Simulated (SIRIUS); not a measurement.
# TiS (P-6m2) in SIRIUS: equation of state

Aim: energy against volume of TiS in PBEsol, for its equilibrium volume and stiffness.

All numbers are computed with SIRIUS 7.12.0; they aren't measurements. Logs are shortened: lines on timing, memory, paths and dates and some standing lists are left out, and cuts for length are marked. The log counts tension as positive stress, the text compression.

## (1) The crystal as given

It takes space group P-6m2 (No. 187, hexagonal). Conventional cell: a = 3.267 Å, b = 3.267 Å, c = 3.217 Å, α = 90.00°, β = 90.00°, γ = 120.00°. Ti (site symmetry -6m2) has 6 S at 2.48 Å as nearest neighbours. Around S (site symmetry -6m2) lie 6 Ti at 2.48 Å.

The cell comes from a database or a generator and needn't be the stable form of this composition.

## (2) Single point, PBEsol, 13.98 Å³/atom (volume scaled by 0.94)

The input, sirius.json:

```json
{
  "control": {
    "processing_unit": "cpu",
    "verbosity": 2,
    "num_bands_to_print": 16,
    "print_forces": true,
    "print_stress": true
  },
  "parameters": {
    "electronic_structure_method": "pseudopotential",
    "xc_functionals": ["XC_GGA_X_PBE_SOL", "XC_GGA_C_PBE_SOL"],
    "gk_cutoff": 9.2,
    "pw_cutoff": 18.4,
    "ngridk": [9, 9, 8],
    "shiftk": [0, 0, 0],
    "smearing": "fermi_dirac",
    "smearing_width": 0.0018374661,
    "num_bands": 16,
    "num_mag_dims": 0,
    "num_dft_iter": 100,
    "energy_tol": 1e-08,
    "density_tol": 1e-06
  },
  "iterative_solver": {
    "type": "davidson",
    "min_tolerance": 1e-10
  },
  "mixer": {
    "type": "anderson",
    "beta": 0.7,
    "max_history": 8
  },
  "settings": {
    "tol_ne": 1e-10,
    "pseudo_grid_cutoff": 6.5
  },
  "unit_cell": {
    "lattice_vectors": [
      [6.048021431117, 0.0, 0.0],
      [-3.024010715558, 5.237740201945, 0.0],
      [0.0, 0.0, 5.955262790743]
    ],
    "atom_coordinate_units": "lattice",
    "atom_types": ["Ti", "S"],
    "atom_files": {
      "Ti": "Ti.json",
      "S": "S.json"
    },
    "atoms": {
      "Ti": [
        [0.6666666667, 0.3333333333, 0.0]
      ],
      "S": [
        [0.0, 0.0, 0.5]
      ]
    }
  }
}
```

Potentials or basis: PseudoDojo 0.4.1 PBEsol standard (scalar relativistic).

Run with:

```console
upf_to_json Ti.upf
upf_to_json S.upf
OMP_NUM_THREADS=1 sirius.scf --input=sirius.json --output=out.json --task=0
```

Log:

```text
[info] SIRIUS version : 7.12.0
[info] number of MPI ranks           : 1
[info] MPI grid                      : 1 1
[info] maximum number of OMP threads : 1
[fft] FFT context for density and potential
[fft] =====================================
[fft]   comm size                             : 1
[fft]   plane wave cutoff                     : 18.4
[fft]   grid size                             : 40 40 40   total : 64000
[fft]   grid limits                           : -19 20   -19 20   -19 20
[fft]   number of G-vectors within the cutoff : 9915
[fft]   local number of G-vectors             : 9915
[fft]   number of G-shells                    : 1041
[fft] FFT context for coarse grid
[fft] =====================================
[fft]   comm size                             : 1
[fft]   plane wave cutoff                     : 18.4
[fft]   grid size                             : 40 40 40   total : 64000
[fft]   grid limits                           : -19 20   -19 20   -19 20
[fft]   number of G-vectors within the cutoff : 9915
[fft]   local number of G-vectors             : 9915
[fft]   number of G-shells                    : 1041
[unit cell] lattice vectors
[unit cell]   a1 :       6.0480214311      0.0000000000      0.0000000000
[unit cell]   a2 :      -3.0240107156      5.2377402019      0.0000000000
[unit cell]   a3 :       0.0000000000      0.0000000000      5.9552627907
[unit cell] reciprocal lattice vectors
[unit cell]   b1 :       1.0388827782      0.5997992517     -0.0000000000
[unit cell]   b2 :       0.0000000000      1.1995985033      0.0000000000
[unit cell]   b3 :       0.0000000000     -0.0000000000      1.0550643234
[unit cell] unit cell volume :       188.65060620 [a.u.^3]
[unit cell] 1/sqrt(omega)    :         0.07280662
[unit cell] MT volume        :         0.00000000 ( 0.00%)
[unit cell] IT volume        :       188.65060620 (100.00%)
[unit cell] number of atom types : 2
[unit cell] type id : 0 symbol : Ti mt_radius :  15.850000 num_atoms : 1
[unit cell] type id : 1 symbol :  S mt_radius :  11.450000 num_atoms : 1
[unit cell] total number of atoms : 2
[unit cell] number of symmetry classes : 2
[unit cell] number of PAW atoms : 0
[unit cell] atom id  type id  class id             position                      vector_field
[unit cell] ------------------------------------------------------------------------------------------
[unit cell]      0        0        0      0.66667   0.33333   0.00000      0.00000   0.00000   0.00000
[unit cell]      1        1        1      0.00000   0.00000   0.50000      0.00000   0.00000   0.00000
[unit cell] atom id         position (Cartesian, a.u.)
[unit cell] ---------------------------------------------
[unit cell]      0       3.024011    1.745913    0.000000
[unit cell]      1       0.000000    0.000000    2.977631
[unit cell] class id : 0 atom id : 0
[unit cell] class id : 1 atom id : 1
[unit cell] minimum bond length:     4.589024
[unit cell] total number of pseudo wave-functions: 14
[sym] space group number   : 187
[sym] international symbol : P-6m2
[sym] Hall symbol          : P -6 2
[sym] space group transformation matrix :
[sym]   1.0000  0.0000  0.0000
[sym]   0.0000  1.0000  0.0000
[sym]   0.0000  0.0000  1.0000
[sym] space group origin shift :
[sym]  -0.0000  0.0000  0.0000
[sym] number of space group operations  : 12
[sym] number of magnetic group operations : 12
[sym] metric tensor error: 3.7007e-10
[sym] rotation matrix error: 1.1683e-11
[sym] symmetry operations
[... list of symmetry operations ...]
[atom type] label          : Ti
[... 278 lines left out ...]
[find] band gap (eV)                  :       0.00000000
[find] Efermi                         :       0.53284200
[find] iteration : 12, RMS (target) : 1.2741e-06 (1.0000e-06) , energy difference (target) : 7.4095e-11 (1.0000e-08)
[find] bands are converged : true
[find] iterative solver converged : false
[find] +------------------------------+
[find] | SCF iteration  13 out of 100|
[find] +------------------------------+
[diagonalize] iterative solver tolerance (occupied, empty): 5.90297e-08 5.90297e-08
[diagonalize] average number of iterations: 1.65
[diagonalize] Lowest band energies
[diagonalize] ik:    0   -1.555622   -0.689681   -0.682876   -0.682876   -0.057290    0.414934    0.414934    0.435277    0.446886    0.585898    0.585898    0.640888    0.640888    0.692048    0.829749    0.846635
[diagonalize] ik:    1   -1.555494   -0.689518   -0.684062   -0.683133   -0.050758    0.387318    0.416358    0.428207    0.456847    0.583407    0.597344    0.623147    0.634809    0.719776    0.814267    0.868644
[diagonalize] ik:    2   -1.555169   -0.689105   -0.687031   -0.683783   -0.032753    0.335582    0.413562    0.419430    0.468657    0.577321    0.598230    0.622839    0.624850    0.750078    0.830157    0.890329
[diagonalize] ik:    3   -1.554798   -0.690349   -0.688633   -0.684519   -0.008627    0.284697    0.400359    0.421909    0.467852    0.570750    0.599788    0.620157    0.647401    0.745171    0.846079    0.923983
[diagonalize] ik:    4   -1.554555   -0.692484   -0.688325   -0.684998    0.010589    0.251387    0.393003    0.422914    0.459838    0.566640    0.620080    0.620985    0.661025    0.734112    0.828748    0.911796
[diagonalize] ...
[diagonalize] ik:   55   -1.553929   -0.696290   -0.689775   -0.684478    0.028319    0.287821    0.308425    0.372389    0.504941    0.607650    0.624269    0.624434    0.698856    0.737620    0.789899    0.816900
[diagonalize] ik:   56   -1.553814   -0.695986   -0.690659   -0.684784    0.032485    0.294047    0.294480    0.367281    0.512143    0.621897    0.626141    0.631859    0.703814    0.708581    0.776826    0.796985
[diagonalize] ik:   57   -1.553950   -0.696347   -0.688966   -0.685080    0.027751    0.286707    0.312546    0.369561    0.504353    0.607770    0.621327    0.623333    0.697953    0.759170    0.785115    0.828880
[diagonalize] ik:   58   -1.553774   -0.695882   -0.689661   -0.686221    0.034413    0.291205    0.296207    0.360035    0.517676    0.622153    0.629917    0.638476    0.702432    0.711778    0.744571    0.835254
[diagonalize] ik:   59   -1.553713   -0.695722   -0.688778   -0.687751    0.037109    0.284085    0.299289    0.355259    0.527435    0.618700    0.631993    0.666648    0.696629    0.701524    0.704926    0.895700
[find] Charges and magnetic moments
[find] --------------------------------------------------------------------------------
[find] total charge          : 18.000000
[find] Energy
[find] --------------------------------------------------------------------------------
[find] valence_eval_sum               :      -4.15145310
[find] <rho|V^{XC}>                   :     -12.91610443
[find] <rho|E^{XC}>                   :     -11.93634565
[find] <mag|B^{XC}>                   :       0.00000000
[find] <rho|V^{H}>                    :      26.93780670
[find] one-electron contribution      :     -18.17315536 (Ha),     -36.34631073 (Ry)
[find] hartree contribution           :      13.46890335
[find] xc contribution                :     -11.93634565
[find] ewald contribution             :     -53.79759964
[find] PAW contribution               :       0.00000000
[find] smearing (-TS)                 :      -0.00009954
[find] SCF correction                 :      -0.00000062
[find] Total energy                   :     -70.43819792 (Ha),    -140.87639584 (Ry)
[find] Free energy (E-TS)             :     -70.43829746 (Ha),    -140.87659491 (Ry)
[find] band gap (eV)                  :       0.00000000
[find] Efermi                         :       0.53284205
[find] iteration : 13, RMS (target) : 5.9644e-07 (1.0000e-06) , energy difference (target) : -4.1555e-10 (1.0000e-08)
[find] bands are converged : true
[find] iterative solver converged : false
[find] converged after 14 SCF iterations!
[find] Charges and magnetic moments
[find] --------------------------------------------------------------------------------
[find] total charge          : 18.000000
[find] Energy
[find] --------------------------------------------------------------------------------
[find] valence_eval_sum               :      -4.15145310
[find] <rho|V^{XC}>                   :     -12.91610443
[find] <rho|E^{XC}>                   :     -11.93634565
[find] <mag|B^{XC}>                   :       0.00000000
[find] <rho|V^{H}>                    :      26.93780670
[find] one-electron contribution      :     -18.17315536 (Ha),     -36.34631073 (Ry)
[find] hartree contribution           :      13.46890335
[find] xc contribution                :     -11.93634565
[find] ewald contribution             :     -53.79759964
[find] PAW contribution               :       0.00000000
[find] smearing (-TS)                 :      -0.00009954
[find] SCF correction                 :      -0.00000062
[find] Total energy                   :     -70.43819792 (Ha),    -140.87639584 (Ry)
[find] Free energy (E-TS)             :     -70.43829746 (Ha),    -140.87659491 (Ry)
[find] band gap (eV)                  :       0.00000000
[find] Efermi                         :       0.53284205
[ground_state] === stress tensor components [kbar] ===
[ground_state] === stress_kin ===
[ground_state] -28897.961793    0.000000    0.000000
[ground_state]     0.000000-28897.961793    0.000000
[ground_state]     0.000000    0.000000-28284.066055
[ground_state] === stress_har ===
[ground_state] -6515.178973    0.000000    0.000000
[ground_state]     0.000000-6515.178973   -0.000000
[ground_state]     0.000000   -0.000000-7975.074992
[ground_state] === stress_ewald ===
[ground_state] 29487.267923   -0.000000    0.000000
[ground_state]    -0.00000029487.267923    0.000000
[ground_state]     0.000000    0.00000024925.529520
[ground_state] === stress_vloc ===
[ground_state]  5639.057400   -0.000000    0.000000
[ground_state]    -0.000000 5639.057400    0.000000
[ground_state]     0.000000    0.00000011237.724862
[ground_state] === stress_xc ===
[ground_state]  1599.249405   -0.000000    0.000000
[ground_state]    -0.000000 1599.249405    0.000000
[ground_state]     0.000000    0.000000 1597.588600
[ground_state] === stress_core ===
[ground_state]  3870.402118   -0.000000   -0.000000
[ground_state]    -0.000000 3870.402118   -0.000000
[ground_state]    -0.000000   -0.000000 3871.265429
[ground_state] === stress_nonloc ===
[ground_state] -5218.264327    0.000000    0.000000
[ground_state]     0.000000-5218.264327    0.000000
[ground_state]     0.000000    0.000000-5422.986097
[ground_state] === stress_us_nl ===
[ground_state] -5218.264327    0.000000    0.000000
[ground_state]     0.000000-5218.264327    0.000000
[ground_state]     0.000000    0.000000-5422.986097
[ground_state] === stress_total ===
[ground_state]   -35.428247    0.000000    0.000000
[ground_state]     0.000000  -35.428247    0.000000
[ground_state]     0.000000    0.000000  -50.018732
[ground_state] ==== total Forces in Ha/bohr =====
[ground_state] atom:    0, force:      -0.0000000      0.0000000      0.0000000
[ground_state] atom:    1, force:       0.0000000      0.0000000      0.0000000
[ground_state] ==== ultrasoft contribution from Qij =====
[ground_state] atom:    0, force:       0.0000000      0.0000000      0.0000000
[ground_state] atom:    1, force:       0.0000000      0.0000000      0.0000000
[ground_state] ==== non-local contribution from Beta-projector =====
[ground_state] atom:    0, force:      -0.0000000      0.0000000      0.0000000
[ground_state] atom:    1, force:       0.0000000      0.0000000      0.0000000
[ground_state] ==== contribution from local potential =====
[ground_state] atom:    0, force:      -0.0000000      0.0000000      0.0000000
[ground_state] atom:    1, force:       0.0000000      0.0000000      0.0000000
[ground_state] ==== contribution from core density =====
[ground_state] atom:    0, force:      -0.0000000      0.0000000      0.0000000
[ground_state] atom:    1, force:       0.0000000     -0.0000000      0.0000000
[ground_state] ==== Ewald forces from ions =====
[ground_state] atom:    0, force:       0.0000000      0.0000000      0.0000000
[ground_state] atom:    1, force:       0.0000000      0.0000000      0.0000000
[~DFT_ground_state] local op. applied: 28768
[~DFT_ground_state] evp. work count: 7374.79
[~DFT_ground_state] number of iterative solver steps: 1734
```

Wall time 58 s (1 thread of Intel Xeon Platinum 8259CL at 2.50GHz (Skylake/Cascade Lake), shared host); peak memory 0.37 GiB.

Results:

- Free energy: -1916.7237 eV
- Pressure: 4.0 GPa
- Band gap on the k mesh: none (metal or under the smearing width)

## (3) Single point, PBEsol, 14.27 Å³/atom (volume scaled by 0.96)

sirius.json: that of step 2 with these lines changed.

```diff
@@ -38,5 +38,5 @@
     "lattice_vectors": [
-      [6.048021431117, 0.0, 0.0],
-      [-3.024010715558, 5.237740201945, 0.0],
-      [0.0, 0.0, 5.955262790743]
+      [6.090614534591, 0.0, 0.0],
+      [-3.04530726739, 5.274626911724, 0.0],
+      [0.0, 0.0, 5.997202642919]
     ],
```

Potentials or basis: PseudoDojo 0.4.1 PBEsol standard (scalar relativistic).

Run with:

```console
upf_to_json Ti.upf
upf_to_json S.upf
OMP_NUM_THREADS=1 sirius.scf --input=sirius.json --output=out.json --task=0
```

Wall time 57 s (1 thread of Intel Xeon Platinum 8259CL at 2.50GHz (Skylake/Cascade Lake), shared host); peak memory 0.38 GiB.

It converged, with:

* Free energy: -1916.7320 eV
* Pressure: 0.5 GPa
* Band gap on the k mesh: none (metal or under the smearing width)

## (4) Single point, PBEsol, 14.57 Å³/atom (volume scaled by 0.98)

sirius.json: that of step 3 with these lines changed.

```diff
@@ -38,5 +38,5 @@
     "lattice_vectors": [
-      [6.090614534591, 0.0, 0.0],
-      [-3.04530726739, 5.274626911724, 0.0],
-      [0.0, 0.0, 5.997202642919]
+      [6.132620100103, 0.0, 0.0],
+      [-3.066310050146, 5.311004798571, 0.0],
+      [0.0, 0.0, 6.038563968292]
     ],
```

Run with:

```console
upf_to_json Ti.upf
upf_to_json S.upf
OMP_NUM_THREADS=1 sirius.scf --input=sirius.json --output=out.json --task=0
```

Wall time 53 s (1 thread of Intel Xeon Platinum 8259CL at 2.50GHz (Skylake/Cascade Lake), shared host); peak memory 0.39 GiB.

It converged, with:

- Free energy: -1916.7278 eV
- Pressure: -2.7 GPa
- Band gap on the k mesh: none (metal or under the smearing width)

## (5) Single point, PBEsol, 15.17 Å³/atom (volume scaled by 1.02)

sirius.json: that of step 4 with these lines changed.

```diff
@@ -38,5 +38,5 @@
     "lattice_vectors": [
-      [6.132620100103, 0.0, 0.0],
-      [-3.066310050146, 5.311004798571, 0.0],
-      [0.0, 0.0, 6.038563968292]
+      [6.214946972278, 0.0, 0.0],
+      [-3.107473486233, 5.382301961076, 0.0],
+      [0.0, 0.0, 6.119628191233]
     ],
```

Run with:

```console
upf_to_json Ti.upf
upf_to_json S.upf
OMP_NUM_THREADS=1 sirius.scf --input=sirius.json --output=out.json --task=0
```

It took 62 s on 1 thread of Intel Xeon Platinum 8259CL at 2.50GHz (Skylake/Cascade Lake), shared host; peak memory 0.4 GiB.

It converged, with:

```
Free energy            : -1916.6870 eV
Pressure               : -8.1 GPa
Band gap on the k mesh : none (metal or under the smearing width)
```

## (6) Single point, PBEsol, 15.46 Å³/atom (volume scaled by 1.04)

sirius.json: that of step 5 with these lines changed.

```diff
@@ -38,5 +38,5 @@
     "lattice_vectors": [
-      [6.214946972278, 0.0, 0.0],
-      [-3.107473486233, 5.382301961076, 0.0],
-      [0.0, 0.0, 6.119628191233]
+      [6.255304901644, 0.0, 0.0],
+      [-3.127652450822, 5.417252953143, 0.0],
+      [0.0, 0.0, 6.159367150067]
     ],
```

Potentials or basis: PseudoDojo 0.4.1 PBEsol standard (scalar relativistic).

Run with:

```console
upf_to_json Ti.upf
upf_to_json S.upf
OMP_NUM_THREADS=1 sirius.scf --input=sirius.json --output=out.json --task=0
```

It took 61 s on 1 thread of Intel Xeon Platinum 8259CL at 2.50GHz (Skylake/Cascade Lake), shared host; peak memory 0.41 GiB.

The run converged. Its results:

```yaml
Free_energy: -1916.6528 eV
Pressure: -10.4 GPa
Band_gap_on_the_k_mesh: none (metal or under the smearing width)
```

(Part 1 of 2 ends here.)
